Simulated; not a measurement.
# What strain does to Na2Te (Fm-3m)

A 3-atom cell of Na2Te started from a crystallographic database, relaxed with r2SCAN. The symmetry is Fm-3m (No. 225, cubic); conventional cell a = 7.278 Å, 32.13 Å³ an atom. Na has 4 Te at 3.15 Å; Te has 8 Na at 3.15 Å.

The axes x, y and z are those of this cell:
```
CELL_PARAMETERS angstrom
0.00000 3.63908 3.63908
3.63908 0.00000 3.63908
3.63908 3.63908 0.00000
ATOMIC_POSITIONS crystal
Na 0.25000 0.25000 0.25000
Na 0.75000 0.75000 0.75000
Te 0.00000 0.00000 0.00000
```

Unstrained: With PBE the gap is 2.088 eV and direct, at Γ. The r2SCAN gap is direct at Γ: 2.668 eV. With HSE06 the gap is 2.886 eV and direct, at Γ. Meshes: PBE 6×6×6, r2SCAN 6×6×6, HSE06 4×4×4. Strains are changes of length per length, and xy shears are angles. After each strain the atoms were relaxed again with r2SCAN in this cell and within any symmetry left, so distortions that break it or need a larger cell weren't tested; points keep the names that they have in the unstrained zone. No spin polarisation and no zero-point or thermal motion.

Changes of the least gap in eV (an overlap counts as a negative gap):
```csv
strain,volume change (%),space group,PBE,r2SCAN,HSE06,"energy rise, r2SCAN (meV/atom)"
uniaxial -2.18 % along z,-2.2,I4/mmm,+0.029,+0.034,+0.035,1.8
isotropic +3.83 % on every length,+11.9,Fm-3m,-0.280,-0.305,-0.315,24.1
"biaxial -2.69 % in x and y, z held",-5.3,I4/mmm,+0.126,+0.140,+0.142,7.6
"xy shear, engineering strain (angle) +2.73 %",0.0,Immm,-0.047,-0.049,-0.048,1.0
```

Uniaxial -2.18 % along z, other directions held. HSE06: the gap goes from 2.886 to 2.921 eV (+0.035 eV); with r2SCAN the top three valence levels at Γ, degenerate before, become 1+2 from the top over 43 meV. Stress change with r2SCAN, compression positive: xx +0.31, yy +0.31, zz +0.80 GPa.

Isotropic +3.83 % on every length. HSE06: the gap goes from 2.886 to 2.571 eV (-0.315 eV). Stress change with r2SCAN, compression positive: xx -1.83, yy -1.83, zz -1.83 GPa. For HSE06, dE_g/d ln V = -2.8 eV over this step.

Biaxial -2.69 % in x and y, z held. HSE06: the gap goes from 2.886 to 3.028 eV (+0.142 eV); with r2SCAN the top three valence levels at Γ, degenerate before, become 2+1 from the top over 59 meV. Stress change with r2SCAN, compression positive: xx +1.47, yy +1.47, zz +0.84 GPa.

Xy shear, engineering strain (angle) +2.73 %. HSE06: the gap goes from 2.886 to 2.838 eV (-0.048 eV); with r2SCAN the top three valence levels at Γ, degenerate before, become 1+1+1 from the top over 87 meV. Stress change with r2SCAN, compression positive: xx 0.00, yy 0.00, zz +0.01, xy -0.36 GPa.

Spin-orbit coupling is left out, which matters wherever the heavy atoms make up the band edges.

The meshes of the hybrids are coarse, so their gaps aren't converged to the digits shown.

The splittings at Γ are without spin-orbit coupling, which is tenths of an eV in such compounds, regroups them and changes the shifts of the gap.

Wall times with 3 atoms in the input: PBE single point (5 runs), 1.5 to 2.2 s each; r2SCAN single point (5 runs), 3.2 to 5.6 s each; HSE06 single point (5 runs), 25 to 35 s each. They ran on 4 threads of Arm Neoverse V1. Launch command: `dft run input.yaml --threads 4 --pin off --max-ram 4608MiB --backend cpu --events-out ev --progress --plain --runs-dir out`. Each time covers all that its run computed. The hosts were shared, so the times are rough. The program was a development build.
